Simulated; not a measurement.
# SnS: stress in a strained cell

Aim: deform SnS (equal xx and yy strain of +3 %) and compute stress, forces and field gradients with LAPW, PAW and all-electron datasets made for the crystal.

Method: DFT PBEsol, scalar-relativistic.

## (1) Starting point

The structure is cubic, space group Fm-3m (No. 225). Conventional cell: a = 5.800 Å, b = 5.800 Å, c = 5.800 Å, α = 90.00°, β = 90.00°, γ = 90.00°. Sn (site symmetry m-3m) is surrounded by 6 S at 2.90 Å. S (site symmetry m-3m) has 6 Sn at 2.90 Å as nearest neighbours.

Coordinates:

```
Sn S
1.0
     0.00000    2.90000    2.90000
     2.90000    0.00000    2.90000
     2.90000    2.90000    0.00000
Sn S
1 1
Direct
  0.50000 0.50000 0.50000
  0.00000 0.00000 0.00000
```

Atoms are numbered in the order of the input: Sn1, S2.

## (2) The deformed structure

Space group Fm-3m before, I4/mmm after.

## (3) Full-potential LAPW

input.yaml

```yaml
crystal:
  lattice:
    - [0.0, 2.987, 2.9]
    - [2.987, 0.0, 2.9]
    - [2.987, 2.987, 0.0]
  atoms:
    - { symbol: Sn, position: [0.5, 0.5, 0.5] }
    - { symbol: S, position: [0.0, 0.0, 0.0] }
kpoints:
  mp_grid: { grid: [9, 9, 9] }
  band_path:
    path:
      - [0.0, 0.0, 0.0]
      - [0.0, 0.5, 0.5]
      - [0.25, 0.75, 0.5]
      - [0.0, 0.5, 0.0]
      - [0.0, 0.0, 0.0]
      - [0.5, 0.5, 0.0]
      - [0.3826125, 0.6173875, 0.0]
      - [-0.3826125, 0.3826125, 0.0]
      - [0.0, 0.0, 0.0]
    npoints: 5
scf:
  occupations: { method: fermi_dirac, width: 0.03 }
hamiltonian:
  xc: pbesol
  pseudopotentials: { kind: all_electron, lapw: { basis_error: 0.0005 } }
output:
  forces: true
  stress: true
  eigenvalues: true
```

Started as:

```console
> dft run input.yaml --threads 1 --pin off --max-ram 3072MiB --backend cpu --events-out ev --progress --plain --runs-dir out
```

Output (excerpt; [...] marks lines left out):

```text
LAPW: plane waves up to 7.178 Å⁻¹, error target 5.0e-4 eV per atom; small_component_spin mean_spin; S in spheres of 1.295 Å, 14 of its electrons in bands, Dirac shells []; Sn in spheres of 1.605 Å, 22 of its electrons in bands, Dirac shells []
[...]
Pseudopotentials: kind: all_electron
Pseudopotential: Sn, LAPW, valence charge 22, Koelling and Harmon's equation, gaussian nucleus
Pseudopotential: S, LAPW, valence charge 14, Koelling and Harmon's equation, gaussian nucleus
Functional definition: PBEsol
[...]
Crystal: 2 atoms, lattice volume = 51.749 Å³
Basis set: ecut = 196.3255413440676 eV, 331 PW (Γ), exchange–correlation at level 2
Bands: 22, of which v1, the nominal top of the filled ones, is band 18 counted from 1 (17 counted from 0)
Symmetry: 16 space group operations
Space group: I4/mmm (ITA 139), of the structure as read, at distance tolerance 3.7e-5 Å
k-points: 75 of 729
[...]
SCF iter   1: F=—  HF=-178861.704530 eV  |F-HF|=—  |Δ(HF+E_count)|=         —  Δρ=2.93e-2  dr2=1.01e0  ethr=2.82e-3  ⟨swp⟩=2.0  Hψ=10813  notcnv=0
[...]
SCF iter   7: F=-178861.357415 eV  HF=-178861.357415 eV  |F-HF|=1.17e-8  |Δ(HF+E_count)|=   1.62e-7  Δρ=4.32e-6  dr2=9.71e-9  ethr=4.80e-9  ⟨swp⟩=2.0  Hψ=4950  notcnv=0
[...]
NSCF: frozen V_eff on 41 k-points
SCF converged after 7 iterations
Free energy (F): -178861.357415 eV
[...]
E sigma→0 (E₀):  -178861.357415 eV
Entropy (-TS):   -0.000000 eV (-0.000 meV/atom)
Fermi energy:    9.775498 eV
[...]
--- Forces (eV/Å), atoms counted from 1 ---
  atom   1  Sn    -0.00000000     0.00000000     0.00000000
  atom   2  S     -0.00000000     0.00000000     0.00000000
[...]
--- Stress (GPa, compression-positive) ---
       -5.345912       0.000000       0.000000
        0.000000      -5.345912       0.000000
        0.000000       0.000000      -2.501987
  P = ⅓ Tr σ = -4.3979 GPa (-43.979 kbar)
--- Band table (eV; the first three rows and the last of 75) ---
  k-point 0: bands = ["-195.6921", "-140.7544", "-140.7544", "-140.7544", "-119.8284", "-75.6672", "-75.6672", "-75.6534", "-11.9756", "-11.9695", "-11.9684", "-11.9684", "-11.9574", "-3.9846", "4.5544", "7.0273", "7.2923", "7.2923", "13.9046", "13.9046", "14.5750", "15.4729"]
[...]
```

It took 20 s on 1 thread of Intel Xeon Platinum 8175M at 2.50GHz (Skylake/Cascade Lake), shared host; peak memory 0.41 GiB.

This run gives: pressure -4.40 GPa; gap 0.38 eV, indirect from N to S–S0.

## (4) PAW on the default files

input.yaml

```yaml
crystal:
  lattice:
    - [0.0, 2.987, 2.9]
    - [2.987, 0.0, 2.9]
    - [2.987, 2.987, 0.0]
  atoms:
    - { symbol: Sn, position: [0.5, 0.5, 0.5] }
    - { symbol: S, position: [0.0, 0.0, 0.0] }
kpoints:
  mp_grid: { grid: [9, 9, 9] }
scf:
  occupations: { method: fermi_dirac, width: 0.03 }
hamiltonian:
  xc: pbesol
  pseudopotentials: { kind: paw }
output:
  forces: true
  stress: true
  eigenvalues: true
  efg: { contact_densities: true }
```

Started as:

```console
> dft run input.yaml --threads 1 --pin off --max-ram 3072MiB --backend cpu --events-out ev --progress --plain --runs-dir out
```

Output (excerpt; [...] marks lines left out):

```text
Sn: output.efg is read without spin–orbit coupling, which moves field gradients at and beside such atoms by some per cent and up to a factor of two; PAW files take it under magnetization.noncollinear and magnetization.spin_orbit
[...]
Pseudopotentials: kind: paw
Pseudopotential: Sn, paw, valence charge 14, recommended cutoff 420 eV (normal)
Pseudopotential: S, paw, valence charge 6, recommended cutoff 420 eV (normal)
[... 1 set-up line as earlier in the session ...]
[...]
Crystal: 2 atoms, lattice volume = 51.749 Å³
Basis set: ecut = 420 eV, 981 PW (Γ), exchange–correlation on 60×60×60 points (8 copies of the dense FFT grid, shifted against one another)
Bands: 14, of which v1, the nominal top of the filled ones, is band 10 counted from 1 (9 counted from 0)
[... 2 set-up lines as earlier in the session ...]
k-points: 75 of 729
[...]
--- Forces (eV/Å), atoms counted from 1 ---
  atom   1  Sn     0.00000000     0.00000000    -0.00000000
  atom   2  S     -0.00000000     0.00000000     0.00000000
[...]
--- Stress (GPa, compression-positive) ---
       -5.350776       0.000000       0.000000
        0.000000      -5.350776       0.000000
        0.000000       0.000000      -2.507165
  P = ⅓ Tr σ = -4.4029 GPa (-44.029 kbar)
--- PAW observables at the nuclei: V_zz in 10²¹ V/m², potentials from the cell's mean, atoms counted from 1 ---
  atom   1  Sn V_zz =    -4.014676   η = 0.0000   by run symmetry: allowed
            electrostatic potential = -8170.114745 V   contact ρ = 1234708.650664 e/Å³
  atom   2  S  V_zz =    -0.172905   η = 0.0000   by run symmetry: allowed
            electrostatic potential = -1634.109118 V   contact ρ = 19705.002882 e/Å³
--- Band table (eV; the first three rows and the last of 75) ---
  k-point 0: bands = ["-13.8471", "-13.8410", "-13.8386", "-13.8386", "-13.8270", "-5.8534", "2.6849", "5.1591", "5.4241", "5.4241", "12.0354", "12.0354", "12.7063", "13.6044"]
[...]
```

Run time: 5.5 s. Hardware: 1 thread of Intel Xeon Platinum 8175M at 2.50GHz (Skylake/Cascade Lake), shared host; peak memory 0.46 GiB.

Result: pressure -4.40 GPa; gap on the k mesh 0.71 eV (an odd mesh misses the zone boundary); Vzz Sn1 -4.01 (η = 0.00), S2 -0.17 (η = 0.00) (10²¹ V/m²).

## (5) All-electron PAW on datasets made for the crystal

Edit input.yaml of step 4 so:

```diff
@@ -14,3 +14,3 @@
   xc: pbesol
-  pseudopotentials: { kind: paw }
+  pseudopotentials: { kind: all_electron, datasets: crystal }
 output:
```

Started as:

```console
> dft run input.yaml --threads 1 --pin off --max-ram 3072MiB --backend cpu --events-out ev --progress --plain --runs-dir out
```

Output (excerpt; [...] marks lines left out):

```text
[...]
Sn: output.efg is read without spin–orbit coupling, which moves field gradients at and beside such atoms by some per cent and up to a factor of two; PAW files take it under magnetization.noncollinear and magnetization.spin_orbit
[...]
[... 1 set-up line as earlier in the session ...]
Pseudopotential: Sn, paw, valence charge 14, recommended cutoff 260 eV (normal), Koelling and Harmon's equation, gaussian nucleus
Pseudopotential: S, paw, valence charge 6, recommended cutoff 260 eV (normal), Koelling and Harmon's equation, gaussian nucleus
[... 1 set-up line as earlier in the session ...]
[...]
Crystal: 2 atoms, lattice volume = 51.749 Å³
Basis set: ecut = 260 eV, 515 PW (Γ), exchange–correlation on 48×48×48 points (8 copies of the dense FFT grid, shifted against one another)
Bands: 14, of which v1, the nominal top of the filled ones, is band 10 counted from 1 (9 counted from 0)
[... 1 set-up line as earlier in the session ...]
[...]
--- Forces (eV/Å), atoms counted from 1 ---
  atom   1  Sn     0.00000000    -0.00000000     0.00000000
  atom   2  S     -0.00000000     0.00000000    -0.00000000
[...]
--- Stress (GPa, compression-positive) ---
       -5.346268       0.000000       0.000000
        0.000000      -5.346268       0.000000
        0.000000       0.000000      -2.502386
  P = ⅓ Tr σ = -4.3983 GPa (-43.983 kbar)
--- PAW observables at the nuclei: V_zz in 10²¹ V/m², potentials from the cell's mean, atoms counted from 1 ---
  atom   1  Sn V_zz =    -4.128687   η = 0.0000   by run symmetry: allowed
            electrostatic potential = -8168.181360 V   contact ρ = 1234608.388459 e/Å³
  atom   2  S  V_zz =    -0.169442   η = 0.0000   by run symmetry: allowed
            electrostatic potential = -1632.696910 V   contact ρ = 19722.944218 e/Å³
--- Band table (eV; the first three rows and the last of 75) ---
  k-point 0: bands = ["-11.9753", "-11.9694", "-11.9685", "-11.9685", "-11.9578", "-3.9845", "4.5546", "7.0273", "7.2924", "7.2924", "13.9047", "13.9047"]
[...]
```

Run time: 12 s. Hardware: 1 thread of Intel Xeon Platinum 8175M at 2.50GHz (Skylake/Cascade Lake), shared host; peak memory 0.49 GiB.

Read from it: pressure -4.40 GPa; gap on the k mesh 0.71 eV (an odd mesh misses the zone boundary); Vzz Sn1 -4.13 (η = 0.00), S2 -0.17 (η = 0.00) (10²¹ V/m²).

## (6) Stress and forces compared

Stress (GPa, compression positive):

```csv
method,xx,yy,zz,yz,xz,xy
LAPW,-5.35,-5.35,-2.50,0.00,0.00,0.00
PAW,-5.35,-5.35,-2.51,0.00,0.00,0.00
crystal datasets,-5.35,-5.35,-2.50,0.00,0.00,0.00
```

```
          method  pressure (GPa)  gap on the k mesh (eV)  Vzz Sn1 (10²¹ V/m²)  Vzz S2 (10²¹ V/m²)  SCF cycles, all passes
            LAPW           -4.40                    0.71                    –                   –                       7
             PAW           -4.40                    0.71                -4.01               -0.17                       6
crystal datasets           -4.40                    0.71                -4.13               -0.17                       8
```

## (7) Results

| quantity | value |
| --- | --- |
| pressure | LAPW -4.40, PAW -4.40, crystal datasets -4.40 GPa |
| largest shear or deviatoric stress (LAPW) | 1.90 GPa |

**Reading.** The largest part of the stress beyond the pressure is 1.90 GPa in size, in the zz component; the atoms are carried along and not relaxed. No run of the undeformed cell stands beside it, so the pressure holds what the given cell had before the change. PAW: stress within 0.01 GPa of LAPW. Crystal datasets: stress within 0.01 GPa of LAPW.
